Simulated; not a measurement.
Crystal: ReSe2.

```
Re Se
1.0
     6.60650    0.00000    0.00000
    -3.25054    5.88107    0.00000
    -1.73319   -1.20207    6.38798
Re Se
4 8
Direct
  0.25260 0.69730 0.50570
  0.74740 0.30270 0.49430
  0.69620 0.69800 0.50630
  0.30380 0.30200 0.49370
  0.01070 0.87790 0.29110
  0.98930 0.12210 0.70890
  0.01700 0.63800 0.77800
  0.98300 0.36200 0.22200
  0.51250 0.64000 0.77720
  0.48750 0.36000 0.22280
  0.51070 0.87790 0.29110
  0.48930 0.12210 0.70890
```

- Program: an electronic-structure code
- Task: relaxation of cell and atoms
- Functional: revPBE
- Dispersion: D3(BJ)
- Potentials or basis: built-in PAW
- Cutoff: 420 eV (not typed: the program's choice for these potentials)
- k mesh: 5 × 5 × 4
- Occupations: fermi-dirac, width 0.05 eV
- Spin: no spin polarisation

At the start: volume 20.68 Å³/atom.

How do energy, volume and symmetry change on relaxing?

It ends after 14 steps and the volume is 19.37 Å³/atom (-6.3 %); space group P-1 (No. 2, to 0.05 Å).

The path:
```csv
step,energy change (eV),largest force (eV/Å),volume (Å³)
1,0.0000,3.0458,248.19
2,-1.1528,0.9480,240.85
3,-1.2608,0.3244,231.86
4,-1.3036,0.1403,237.35
5,-1.3251,0.1485,235.54
6,-1.3337,0.0763,235.39
7,-1.3370,0.0668,235.29
8,-1.3402,0.0439,235.15
9,-1.3636,0.2586,233.55
10,-1.3779,0.0280,232.99
11,-1.3785,0.0071,232.62
12,-1.3784,0.0071,232.62
13,-1.3786,0.0050,232.48
14,-1.3786,0.0050,232.48
```

Final structure:
```
Re Se
1.0
     6.60615   -0.06665    0.04139
    -3.30970    5.86956   -0.70707
    -1.68095   -1.92143    6.24730
Re Se
4 8
Direct
  0.25479 0.68718 0.51264
  0.74521 0.31282 0.48736
  0.69923 0.71154 0.50424
  0.30077 0.28846 0.49576
  0.98952 0.80825 0.29324
  0.01048 0.19175 0.70676
  0.05371 0.73145 0.78020
  0.94629 0.26855 0.21980
  0.56307 0.69610 0.81548
  0.43693 0.30390 0.18452
  0.46584 0.82837 0.26323
  0.53416 0.17163 0.73677
```

Caveat: the plane-wave basis is chosen anew once the cell has moved, so the energies of steps on either side of that aren't comparable; the PAW data sets come from PBE, with cores solved anew for the run's functional, which leaves a small shift of forces and pressure.

Cost: the revPBE+D3(BJ) cell relaxation behind this (12 atoms in its input) took 12 min of wall time on 4 threads of Intel Xeon at 2.5 GHz (Skylake/Cascade Lake), with a peak memory of 1.5 GiB. Launch command: `dft run input.yaml --threads 4 --pin off --max-ram 11264MiB --backend cpu --events-out ev --progress --plain --runs-dir out`. The host was shared with other jobs. The program was a development build.
